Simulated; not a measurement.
# Al$_{3}$V: projected DOS by orbital

```xyz
4
Lattice="-1.8707 1.8707 4.1190 1.8707 -1.8707 4.1190 1.8707 1.8707 -4.1190" Properties=species:S:1:pos:R:3 pbc="T T T"
Al    0.0000    0.0000    4.1190
Al    0.0000    1.8707    2.0595
Al    1.8707    0.0000    2.0595
V     0.0000    0.0000    0.0000
```

Atoms are numbered in the order listed.

Structure from Materials Project entry mp-2554 (possibly hypothetical), not relaxed further.

The calculation used DFT, LDA, all-electron LAPW, scalar-relativistic.

Numerical set-up: a Γ-centred 15×15×15 k mesh, Fermi–Dirac smearing of 0.05 eV, basis error target 1 meV/atom, no spin polarisation.

States per eV for one atom of each kind, in 0.4 eV bins named by their centres, from the Fermi level, projected on a minimal set of Löwdin-orthogonalised atomic shells; orbitals are real harmonics on the Cartesian axes, equal curves share a column, and empty bins are left out, as is all above 1.8 eV, near the top of the computed bands.

V4 3d:

```
# E all dz2 dxz=dyz dx2-y2 dxy
-8.7 0.01 0.00 0.00 0.00 0.00
-8.3 0.01 0.00 0.00 0.00 0.00
-7.9 0.02 0.00 0.00 0.00 0.01
-7.5 0.03 0.01 0.00 0.00 0.01
-7.1 0.05 0.01 0.01 0.00 0.01
-6.7 0.07 0.01 0.01 0.00 0.02
-6.3 0.06 0.01 0.02 0.00 0.02
-5.9 0.07 0.01 0.02 0.01 0.01
-5.5 0.09 0.02 0.02 0.02 0.01
-5.1 0.13 0.02 0.03 0.03 0.02
-4.7 0.15 0.02 0.03 0.04 0.03
-4.3 0.18 0.03 0.03 0.05 0.03
-3.9 0.21 0.03 0.04 0.07 0.04
-3.5 0.21 0.03 0.03 0.07 0.05
-3.1 0.33 0.04 0.05 0.09 0.09
-2.7 0.49 0.09 0.08 0.14 0.10
-2.3 0.67 0.11 0.10 0.19 0.17
-1.9 1.13 0.18 0.20 0.18 0.38
-1.5 1.64 0.25 0.38 0.16 0.46
-1.1 1.76 0.49 0.38 0.16 0.36
-0.7 1.75 0.42 0.44 0.06 0.39
-0.3 1.40 0.08 0.48 0.01 0.35
0.1 0.49 0.06 0.14 0.07 0.09
0.5 1.48 0.40 0.10 0.75 0.12
0.9 4.07 1.37 0.18 2.04 0.31
1.3 1.03 0.13 0.30 0.19 0.11
```

Al1 3p:

```
# E all pz px=py
-10.7 0.01 0.00 0.00
-10.3 0.03 0.01 0.01
-9.9 0.05 0.02 0.01
-9.5 0.07 0.04 0.02
-9.1 0.10 0.06 0.02
-8.7 0.11 0.06 0.02
-8.3 0.10 0.05 0.02
-7.9 0.10 0.05 0.02
-7.5 0.08 0.04 0.02
-7.1 0.14 0.07 0.03
-6.7 0.14 0.08 0.03
-6.3 0.12 0.08 0.02
-5.9 0.16 0.08 0.04
-5.5 0.23 0.08 0.08
-5.1 0.30 0.07 0.12
-4.7 0.28 0.07 0.10
-4.3 0.30 0.08 0.11
-3.9 0.33 0.09 0.12
-3.5 0.33 0.07 0.13
-3.1 0.32 0.04 0.14
-2.7 0.31 0.04 0.13
-2.3 0.34 0.04 0.15
-1.9 0.39 0.04 0.18
-1.5 0.34 0.05 0.14
-1.1 0.21 0.05 0.08
-0.7 0.13 0.03 0.05
-0.3 0.06 0.01 0.03
0.1 0.03 0.00 0.01
0.5 0.21 0.05 0.08
0.9 0.33 0.12 0.10
1.3 0.41 0.23 0.09
```

Al2 3p:

```
# E all pz px=py
-10.7 0.01 0.00 0.00
-10.3 0.03 0.01 0.01
-9.9 0.05 0.01 0.02
-9.5 0.07 0.01 0.03
-9.1 0.08 0.02 0.03
-8.7 0.10 0.01 0.04
-8.3 0.12 0.02 0.05
-7.9 0.16 0.04 0.06
-7.5 0.13 0.04 0.04
-7.1 0.20 0.06 0.07
-6.7 0.20 0.05 0.07
-6.3 0.16 0.04 0.06
-5.9 0.16 0.05 0.06
-5.5 0.17 0.06 0.05
-5.1 0.18 0.08 0.05
-4.7 0.18 0.08 0.05
-4.3 0.21 0.09 0.06
-3.9 0.26 0.10 0.08
-3.5 0.24 0.09 0.07
-3.1 0.29 0.14 0.08
-2.7 0.34 0.16 0.09
-2.3 0.42 0.18 0.12
-1.9 0.50 0.17 0.16
-1.5 0.60 0.23 0.18
-1.1 0.40 0.15 0.13
-0.7 0.21 0.06 0.07
-0.3 0.09 0.01 0.04
0.1 0.03 0.00 0.01
0.5 0.09 0.02 0.04
0.9 0.22 0.03 0.09
1.3 0.18 0.02 0.08
```

Al1 3s:

```
# E all
-10.7 0.02
-10.3 0.05
-9.9 0.06
-9.5 0.07
-9.1 0.07
-8.7 0.08
-8.3 0.09
-7.9 0.13
-7.5 0.11
-7.1 0.16
-6.7 0.16
-6.3 0.11
-5.9 0.08
-5.5 0.08
-5.1 0.09
-4.7 0.09
-4.3 0.09
-3.9 0.07
-3.5 0.04
-3.1 0.10
-2.7 0.13
-2.3 0.11
-1.9 0.12
-1.5 0.12
-1.1 0.09
-0.7 0.06
-0.3 0.01
0.5 0.03
0.9 0.05
1.3 0.02
```

Al2 3s:

```
# E all
-10.7 0.02
-10.3 0.05
-9.9 0.06
-9.5 0.08
-9.1 0.09
-8.7 0.10
-8.3 0.10
-7.9 0.10
-7.5 0.07
-7.1 0.10
-6.7 0.09
-6.3 0.08
-5.9 0.09
-5.5 0.10
-5.1 0.14
-4.7 0.12
-4.3 0.10
-3.9 0.09
-3.5 0.07
-3.1 0.10
-2.7 0.09
-2.3 0.06
-1.9 0.06
-1.5 0.04
-1.1 0.02
-0.7 0.01
0.5 0.02
0.9 0.07
1.3 0.04
```

V4 4s:

```
# E all
-10.7 0.03
-10.3 0.05
-9.9 0.05
-9.5 0.05
-9.1 0.04
-8.7 0.03
-8.3 0.03
-7.9 0.03
-7.5 0.02
-7.1 0.03
-6.7 0.02
-6.3 0.01
-5.9 0.03
-5.5 0.04
-5.1 0.04
-4.7 0.03
-4.3 0.04
-3.9 0.05
-3.5 0.04
-3.1 0.03
-2.7 0.03
-2.3 0.03
-1.9 0.03
-1.5 0.03
-1.1 0.02
-0.7 0.02
0.5 0.03
0.9 0.17
1.3 0.08
```

Run time: the run behind this (4 atoms in its input) took 2.2 min of wall time on one thread (processor not recorded). The command was `dft run input.yaml --threads 1 --pin off --max-ram 4096MiB --backend cpu --events-out ev --progress --plain --runs-dir out`. The program was a development build.
